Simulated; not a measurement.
# Cr (Cmcm): a series of runs

Runs on Cr. Level: PBEsol. Tasks: single point.

All numbers are computed with an electronic-structure code; they aren't measurements. Logs are shortened: lines on timing, memory, paths and dates and some standing lists are left out, and cuts for length are marked.

## (1) Starting point

Symmetry: Cmcm, No. 63, orthorhombic system. The conventional cell has a = 2.294 Å, b = 4.934 Å, c = 4.064 Å, α = 90.00°, β = 90.00°, γ = 90.00°. Cr (site symmetry m2m) has 8 Cr at 2.29 to 2.62 Å as nearest neighbours.

This isn't the form of Cr at room conditions, which is bcc.

## (2) Single point, PBEsol

Input file input.yaml:

```yaml
crystal:
  lattice:
    - [1.147050505, -2.46702512, 0.0]
    - [1.147050505, 2.46702512, 0.0]
    - [0.0, 0.0, 4.06431074]
  atoms:
    - { symbol: Cr, position: [0.87053258, 0.12946742, 0.75] }
    - { symbol: Cr, position: [0.12946742, 0.87053258, 0.25] }
hamiltonian:
  xc: pbesol
  pseudopotentials: { kind: paw }
kpoints:
  mp_grid: { grid: [13, 13, 7] }
scf:
  occupations: { method: fermi_dirac, width: 0.05 }
output:
  forces: true
  stress: true
  eigenvalues: true
```

Potentials or basis: built-in PAW.

On the command line:

```console
$ dft run input.yaml --threads 2 --pin off --max-ram 5632MiB --backend cpu --events-out ev --progress --plain --runs-dir out
```

The log of the run:

```text
Warning: RAYON_NUM_THREADS=2 ignored (pool sized by the plan → 2); use --threads N
Engine: dft, aarch64-unknown-linux-gnu
Pseudopotentials: kind: paw
Pseudopotential: Cr, paw, valence charge 14, recommended cutoff 420 eV (normal), Cr.paw
Functional definition: PBEsol
  exchange = pbesol_x
  correlation = pbesol_c
Crystal: 2 atoms, lattice volume = 23.002 Å³
Basis set: ecut = 420 eV, 459 PW (Γ), exchange–correlation on 40×40×60 points (8 copies of the dense FFT grid, shifted against one another)
Bands: 18, of which v1, the nominal top of the filled ones, is band 14 counted from 1 (13 counted from 0)
Symmetry: 8 space group operations
Space group: Cmcm (ITA 63), of the structure as read, at distance tolerance 2.8e-5 Å
k-points: 196 of 1183
Non-local potential: Cr, projectors of the file, l = 0: 3, l = 1: 2, l = 2: 3, l = 3: 1
PAW form: soft (Blöchl's): semilocal exchange-correlation on the pseudo side does not see the compensation charge
PAW frozen core: Cr, regenerated for the run's functional, and the local potential with it (the file was generated under x = pbe(κ = 0.804, μ = 0.2195149727645171), c = pbe(β = 0.06672455060314922))
PAW one-centre angular grid: Cr, 590 points (default); XC on 64 Gauss nodes
Initial density: superposition of atomic densities (neutral atoms: chi_scale 0, normalization atom), corrected by the library's trained network
Initial wavefunctions: pseudopotential atomic-orbital guess
Functional: x = pbesol(κ = 0.804, μ = 0.12345679012345678), c = pbesol(β = 0.046)
SCF iter   1: F=—  HF=-6697.718280 eV  |F-HF|=—  |Δ(HF+E_count)|=         —  Δρ=8.76e-3  dr2=8.29e-3  ethr=1.77e-3  ⟨swp⟩=3.9  Hψ=12870  notcnv=0
preconditioner: auto → none  [metal: Δε(μ)=0.005 eV  Ē_g=3.734 eV  σ=0.050 eV  W_gap=0.03  n_scr=4 (ndim 8)  ℏωp=26.8 eV  f_vac=0.000  D(μ)=2.90/eV (n_scr^D=40)  sad-step TF]
SCF iter   2: F=—  HF=-6697.715538 eV  |F-HF|=—  |Δ(HF+E_count)|=   2.74e-3  Δρ=3.08e-3  dr2=9.42e-4  ethr=2.96e-5  ⟨swp⟩=2.6  Hψ=7478  notcnv=0
SCF iter   3: F=—  HF=-6697.715333 eV  |F-HF|=—  |Δ(HF+E_count)|=   2.06e-4  Δρ=8.96e-4  dr2=6.87e-5  ethr=3.36e-6  ⟨swp⟩=2.0  Hψ=5223  notcnv=0
SCF iter   4: F=—  HF=-6697.715339 eV  |F-HF|=—  |Δ(HF+E_count)|=   6.29e-6  Δρ=1.89e-4  dr2=4.37e-6  ethr=2.45e-7  ⟨swp⟩=2.1  Hψ=6169  notcnv=0
SCF iter   5: F=—  HF=-6697.715340 eV  |F-HF|=—  |Δ(HF+E_count)|=   5.86e-7  Δρ=3.40e-5  dr2=1.14e-7  ethr=1.56e-8  ⟨swp⟩=2.0  Hψ=4677  notcnv=0
SCF iter   6: F=-6697.715340 eV  HF=-6697.715340 eV  |F-HF|=1.21e-8  |Δ(HF+E_count)|=   1.15e-7  Δρ=1.04e-5  dr2=1.51e-8  ethr=3.57e-10  ⟨swp⟩=4.1  Hψ=12476  notcnv=0
SCF 1 converged in 6 iterations: F = -6697.715340 eV  dr2 = 1.51e-8
SCF converged after 6 iterations
Free energy (F): -6697.715340 eV
Harris-Foulkes:  -6697.715340 eV  (|F-HF|=1.21e-8)
Internal energy: -6697.691609 eV  (E = F + TS)
E sigma→0 (E₀):  -6697.703474 eV
Entropy (-TS):   -0.023731 eV (-11.866 meV/atom)
Fermi energy:    19.352593 eV
--- Per-component energies (eV) ---
  E_band       = -285.228222
  E_kinetic    = 689.066513
  E_local      = -2368.457036  (includes V_loc(G=0)·N_el)
  E_nonlocal   = 161.872050
  E_hartree    = 1034.499135
  E_xc         = -278.565570
  E_vxc        = -356.963297  (∫ρ·V_xc dr)
  E_paw        = -2335.381482  (= ΣΔE_a)
  E_vpaw       = -479.740201  (= ΣTr[D̂ρ^β])
  E_aug_tail   = 0.000719  (compensation charges beyond the density's cutoff)
  E_ewald      = -3601.045936
  E_core_change = 0.319999  (= ΣΔE_core)
  E_smearing   = -0.023731  (= −TS)
  E_closure    = 0.000000  (closes the sum)
  Σ components = -6697.715340   (vs F -6697.715340, Δ=0.00e0)
--- Forces (eV/Å), atoms counted from 1 ---
  atom   1  Cr     0.00000000     0.18322383     0.00000000
  atom   2  Cr     0.00000000    -0.18322383     0.00000000
  max |Σ_I F_I| component: 0.00e0 eV/Å
--- Stress (GPa, compression-positive) ---
       -2.489029       0.000000       0.000000
        0.000000      -4.712066       0.000000
        0.000000       0.000000       1.835958
  P = ⅓ Tr σ = -1.7884 GPa (-17.884 kbar)
--- Band table (eV; the first three rows and the last of 196) ---
  k-point 0: bands = ["-52.1543", "-51.9386", "-23.9490", "-23.3853", "-23.1325", "-22.9710", "-22.8802", "-22.8686", "11.4995", "14.9861", "17.1872", "17.4214", "18.4946", "19.5300", "20.3325", "20.3752", "20.4121", "21.0602"]
  k-point 1: bands = ["-52.1437", "-51.9494", "-23.9033", "-23.3752", "-23.1442", "-23.0191", "-22.8796", "-22.8692", "11.7203", "14.9824", "17.1859", "17.4135", "18.6640", "19.3540", "19.7842", "20.2379", "20.2833", "21.2209"]
  k-point 2: bands = ["-52.1142", "-51.9797", "-23.7747", "-23.3514", "-23.1765", "-23.1481", "-22.8779", "-22.8707", "12.3506", "14.8348", "17.2418", "17.3985", "18.6975", "18.8984", "19.1756", "20.0343", "20.0719", "21.2402"]
  k-point 195: bands = ["-51.9939", "-51.9845", "-23.9103", "-23.8982", "-23.1883", "-23.1617", "-22.9398", "-22.9072", "14.9612", "15.0713", "16.4938", "16.8076", "19.3282", "19.4412", "20.6477", "21.1207", "21.6322", "21.7521"]
```

It took 2.3 s on 2 threads of Arm Neoverse V1, shared host; peak memory 0.35 GiB.

Results:

- Free energy: -6697.7153 eV
- Pressure: -1.8 GPa
- Largest force: 0.183 eV/Å
- Band gap on the k mesh: none (metal or under the smearing width)

Forces in eV/Å, atoms in the order of the input:
```
Cr   0.000  0.183  0.000
Cr   0.000 -0.183  0.000
```

Levels at points of the mesh, in eV from the Fermi level:
```tsv
k point	band 10	band 11	band 12	band 13	band 14	band 15	band 16	band 17	band 18
(0.00, 0.00, 0.00)	-4.37	-2.17	-1.93	-0.86	0.18	0.98	1.02	1.06	1.71
```

Caveat: the run has no spin polarisation; the PAW data sets come from PBE, with cores solved anew for the run's functional, which leaves a small shift of forces and pressure. Spin polarisation is off, so any magnetic state and its effect on volume and gap are missing.

## (3) Single point, PBEsol, collinear spin, ferromagnetic start

input.yaml, as its differences from that of step 2:

```diff
@@ -6,4 +6,4 @@
   atoms:
-    - { symbol: Cr, position: [0.87053258, 0.12946742, 0.75] }
-    - { symbol: Cr, position: [0.12946742, 0.87053258, 0.25] }
+    - { symbol: Cr, position: [0.87053258, 0.12946742, 0.75], spin: 3.0 }
+    - { symbol: Cr, position: [0.12946742, 0.87053258, 0.25], spin: 3.0 }
 hamiltonian:
@@ -11,2 +11,4 @@
   pseudopotentials: { kind: paw }
+magnetization:
+  spin_polarized: true
 kpoints:
```

Potentials or basis: built-in PAW.

On the command line:

```console
$ dft run input.yaml --threads 2 --pin off --max-ram 5632MiB --backend cpu --events-out ev --progress --plain --runs-dir out
```

It took 9.1 s on 2 threads of Arm Neoverse V1, shared host; peak memory 0.44 GiB.

Results (log left out):

- Free energy: -6697.7153 eV
- Pressure: -1.8 GPa
- Largest force: 0.183 eV/Å
- Band gap on the k mesh: none (metal or under the smearing width)
- Net moment: 0.00 μB per cell
- Absolute moment: 0.00 μB per cell

Forces on the atoms (eV/Å):
```
Cr   0.000  0.183  0.000
Cr   0.000 -0.183  0.000
```

Stress tensor (GPa, compression positive):
```
-2.49  0.00  0.00
 0.00 -4.71  0.00
 0.00  0.00  1.84
```

Levels at points of the mesh, in eV from the Fermi level:
Spin up:
```
           k point  band 10  band 11  band 12  band 13  band 14  band 15  band 16  band 17  band 18  band 19
(0.00, 0.00, 0.00)    -4.37    -2.17    -1.93    -0.86     0.18     0.98     1.02     1.06     1.71     1.86
```
Spin down:
| k point | band 12 | band 13 | band 14 | band 15 | band 16 | band 17 |
| --- | --- | --- | --- | --- | --- | --- |
| (0.00, 0.00, 0.00) | -1.93 | -0.86 | 0.18 | 0.98 | 1.02 | 1.06 |

Caveat: the starting moments collapsed, and a magnetic state may lie lower; the PAW data sets come from PBE, with cores solved anew for the run's functional, which leaves a small shift of forces and pressure; the starting moments weren't kept.

## (4) Single point, PBEsol, collinear spin, antiferromagnetic start

input.yaml, as its differences from that of step 3:

```diff
@@ -7,3 +7,3 @@
     - { symbol: Cr, position: [0.87053258, 0.12946742, 0.75], spin: 3.0 }
-    - { symbol: Cr, position: [0.12946742, 0.87053258, 0.25], spin: 3.0 }
+    - { symbol: Cr, position: [0.12946742, 0.87053258, 0.25], spin: -3.0 }
 hamiltonian:
```

On the command line:

```console
$ dft run input.yaml --threads 2 --pin off --max-ram 5632MiB --backend cpu --events-out ev --progress --plain --runs-dir out
```

It took 48 s on 2 threads of Arm Neoverse V1, shared host; peak memory 0.56 GiB.

It converged, with:

* Free energy: -6697.7153 eV
* Pressure: -1.8 GPa
* Largest force: 0.183 eV/Å
* Band gap on the k mesh: none (metal or under the smearing width)
* Net moment: 0.00 μB per cell
* Absolute moment: 0.00 μB per cell

Forces on the atoms (eV/Å):
```
Cr   0.000  0.183  0.000
Cr   0.000 -0.183  0.000
```

Stress tensor (GPa, compression positive):
```
-2.49  0.00  0.00
 0.00 -4.71  0.00
 0.00  0.00  1.84
```

Levels at points of the mesh, in eV from the Fermi level:
Spin up:
```tsv
k point	band 11	band 12	band 13	band 14	band 15	band 16	band 17	band 18
(0.00, 0.00, 0.00)	-2.17	-1.93	-0.86	0.18	0.98	1.02	1.06	1.71
```
Spin down:
```tsv
k point	band 10	band 11	band 12	band 13	band 14	band 15	band 16	band 17	band 18	band 19
(0.00, 0.00, 0.00)	-4.37	-2.17	-1.93	-0.86	0.18	0.98	1.02	1.06	1.71	1.86
```

Caveat: the starting moments collapsed, and a magnetic state may lie lower; the PAW data sets come from PBE, with cores solved anew for the run's functional, which leaves a small shift of forces and pressure; the starting moments weren't kept.

## (5) Single point, PBEsol, collinear spin, ferrimagnetic start

input.yaml, as its differences from that of step 4:

```diff
@@ -7,3 +7,3 @@
     - { symbol: Cr, position: [0.87053258, 0.12946742, 0.75], spin: 3.0 }
-    - { symbol: Cr, position: [0.12946742, 0.87053258, 0.25], spin: -3.0 }
+    - { symbol: Cr, position: [0.12946742, 0.87053258, 0.25], spin: -1.5 }
 hamiltonian:
```

Potentials or basis: built-in PAW.

On the command line:

```console
$ dft run input.yaml --threads 2 --pin off --max-ram 5632MiB --backend cpu --events-out ev --progress --plain --runs-dir out
```

The log of the run:

```text
Warning: RAYON_NUM_THREADS=2 ignored (pool sized by the plan → 2); use --threads N
[... 6 set-up lines as earlier in the session ...]
Crystal: 2 atoms, lattice volume = 23.002 Å³
Basis set: ecut = 420 eV, 459 PW (Γ), exchange–correlation on 40×40×60 points (8 copies of the dense FFT grid, shifted against one another)
Bands: 21, of which v1, the nominal top of the filled ones, is band 14 counted from 1 (13 counted from 0)
Symmetry: 4 space group operations
Space group: Amm2 (ITA 38), of the structure as read, at distance tolerance 2.8e-5 Å
Magnetic group: BNS 38.187 (UNI 285), of the structure as read, at distance tolerance 2.8e-5 Å
k-points: 196 of 1183 (time reversal used)
[... 4 set-up lines as earlier in the session ...]
Initial density: superposition of atomic densities (chi_scale 0.1, normalization cell)
Starting moments: Σ|m| = 4.5 μB on 2 of 2 sites
[... 2 set-up lines as earlier in the session ...]
SCF iter   1: F=—  HF=-6704.002396 eV  |F-HF|=—  |Δ(HF+E_count)|=         —  Δρ=2.29e-1 (↑2.29e-1 ↓1.79e-1)  dr2=1.07e1  dr2_m=5.89e0  M=0.262 μB ∫|m|=0.546 μB  β_m=0.30  ethr=3.10e-3  ⟨swp⟩=3.6  Hψ=28826  notcnv=0
Mixer restart at iter 1: flushing history
preconditioner: auto → none  [metal: Δε(μ)=0.008 eV  Ē_g=7.088 eV  σ=0.050 eV  W_gap=0.04  n_scr=4 (ndim 8)  ℏωp=26.8 eV  f_vac=0.000  D(μ)=2.21/eV (n_scr^D=26)  sad-step TF]
SCF iter   2: F=—  HF=-6699.546700 eV  |F-HF|=—  |Δ(HF+E_count)|=    4.46e0  Δρ=1.45e-1 (↑1.45e-1 ↓1.17e-1)  dr2=3.33e0  dr2_m=2.76e0  M=0.245 μB ∫|m|=0.579 μB  β_m=0.53  ethr=3.10e-3  ⟨swp⟩=2.0  Hψ=18227  notcnv=0  defer=405
SCF iter   3: F=—  HF=-6697.698110 eV  |F-HF|=—  |Δ(HF+E_count)|=    1.85e0  Δρ=3.54e-2 (↑3.54e-2 ↓3.15e-2)  dr2=1.03e-1  dr2_m=2.08e-1  M=0.115 μB ∫|m|=0.375 μB  β_m=0.65  ethr=3.10e-3  ⟨swp⟩=2.8  Hψ=15960  notcnv=0  defer=392
SCF iter   4: F=—  HF=-6697.707188 eV  |F-HF|=—  |Δ(HF+E_count)|=   9.08e-3  Δρ=8.43e-3 (↑8.43e-3 ↓6.97e-3)  dr2=1.23e-2  dr2_m=9.63e-3  M=0.028 μB ∫|m|=0.113 μB  β_m=0.83  ethr=3.67e-4  ⟨swp⟩=2.2  Hψ=16026  notcnv=0  defer=308
SCF iter   5: F=—  HF=-6697.720065 eV  |F-HF|=—  |Δ(HF+E_count)|=   1.29e-2  Δρ=9.85e-3 (↑5.71e-3 ↓9.85e-3)  dr2=8.07e-2  dr2_m=1.05e-3  M=0.009 μB ∫|m|=0.036 μB  β_m=0.68  ethr=4.40e-5  ⟨swp⟩=2.3  Hψ=14879  notcnv=0  defer=307  recentre
[... 11 lines left out ...]
SCF converged after 13 iterations
Magnetization: 0.0000 μB (14.0000 up, 14.0000 down)
Absolute magnetization: 0.0000 μB (∫|ρ↑−ρ↓|, with the PAW one-centre terms)
Spin contamination: 0.0000 ħ² per cell (⟨S²⟩ above its minimum at these occupations)
Per-site moments (μB) at R_I (Å): [(1.6795768683541353e-6, 0.946316666625), (2.0471114774479905e-6, 0.946316666625)]
Free energy (F): -6697.715340 eV
Harris-Foulkes:  -6697.715340 eV  (|F-HF|=2.00e-11)
Internal energy: -6697.691609 eV  (E = F + TS)
E sigma→0 (E₀):  -6697.703474 eV
Entropy (-TS):   -0.023731 eV (-11.866 meV/atom)
Fermi energy:    19.352641 eV
--- Per-component energies (eV) ---
  E_band       = -285.226876
  E_kinetic    = 689.066277
  E_local      = -2368.453217  (includes V_loc(G=0)·N_el)
  E_nonlocal   = 161.871048
  E_hartree    = 1034.496140
  E_xc         = -278.565747
  E_vxc        = -356.963530  (∫ρ·V_xc dr)
  E_paw        = -2335.380891  (= ΣΔE_a)
  E_vpaw       = -479.740444  (= ΣTr[D̂ρ^β])
  E_aug_tail   = 0.000719  (compensation charges beyond the density's cutoff)
  E_ewald      = -3601.045936
  E_core_change = 0.319999  (= ΣΔE_core)
  E_smearing   = -0.023731  (= −TS)
  E_closure    = 0.000000  (closes the sum)
  Σ components = -6697.715340   (vs F -6697.715340, Δ=0.00e0)
--- Forces (eV/Å), atoms counted from 1 ---
  atom   1  Cr     0.00000000     0.18320178     0.00000000
  atom   2  Cr     0.00000000    -0.18320185     0.00000000
  max |Σ_I F_I| component: 7.22e-8 eV/Å
--- Stress (GPa, compression-positive) ---
       -2.488941       0.000000       0.000000
        0.000000      -4.711314       0.000000
        0.000000       0.000000       1.836792
  P = ⅓ Tr σ = -1.7878 GPa (-17.878 kbar)
--- Band table (eV; the first three rows and the last of 392) ---
  k-point 0 ↑: bands = ["-52.1542", "-51.9385", "-23.9489", "-23.3853", "-23.1324", "-22.9708", "-22.8802", "-22.8686", "11.4995", "14.9861", "17.1872", "17.4214", "18.4947", "19.5301", "20.3325", "20.3752", "20.4121", "21.0603", "21.2134", "21.9798", "29.1558"]
  k-point 1 ↑: bands = ["-52.1437", "-51.9493", "-23.9032", "-23.3751", "-23.1441", "-23.0190", "-22.8796", "-22.8692", "11.7203", "14.9824", "17.1859", "17.4135", "18.6641", "19.3541", "19.7843", "20.2379", "20.2833", "21.2209", "21.3471", "21.7764", "30.0221"]
  k-point 2 ↑: bands = ["-52.1141", "-51.9796", "-23.7746", "-23.3513", "-23.1765", "-23.1480", "-22.8779", "-22.8707", "12.3506", "14.8348", "17.2418", "17.3985", "18.6975", "18.8984", "19.1757", "20.0344", "20.0719", "21.2402", "21.4825", "21.5643", "32.0760"]
  k-point 195 ↓: bands = ["-51.9939", "-51.9845", "-23.9102", "-23.8981", "-23.1882", "-23.1616", "-22.9398", "-22.9072", "14.9613", "15.0713", "16.4938", "16.8076", "19.3282", "19.4412", "20.6477", "21.1207", "21.6323", "21.7521", "21.7694", "22.1691", "28.4504"]
```

Run time: 50 s. Hardware: 2 threads of Arm Neoverse V1, shared host; peak memory 0.55 GiB.

Results:

```yaml
Free_energy: -6697.7153 eV
Pressure: -1.8 GPa
Largest_force: 0.183 eV/Å
Band_gap_on_the_k_mesh: none (metal or under the smearing width)
Net_moment: 0.00 μB per cell
Absolute_moment: 0.00 μB per cell
```

Forces on the atoms (eV/Å):
```
Cr   0.000  0.183  0.000
Cr   0.000 -0.183  0.000
```

Levels at points of the mesh, in eV from the Fermi level:
Spin up:
```csv
k point,band 11,band 12,band 13,band 14,band 15,band 16,band 17,band 18
"(0.00, 0.00, 0.00)",-2.17,-1.93,-0.86,0.18,0.98,1.02,1.06,1.71
```
Spin down:
```tsv
k point	band 10	band 11	band 12	band 13	band 14	band 15	band 16	band 17	band 18	band 19
(0.00, 0.00, 0.00)	-4.37	-2.17	-1.93	-0.86	0.18	0.98	1.02	1.06	1.71	1.86
```

Caveat: the starting moments collapsed, and a magnetic state may lie lower; the PAW data sets come from PBE, with cores solved anew for the run's functional, which leaves a small shift of forces and pressure; the starting moments weren't kept.
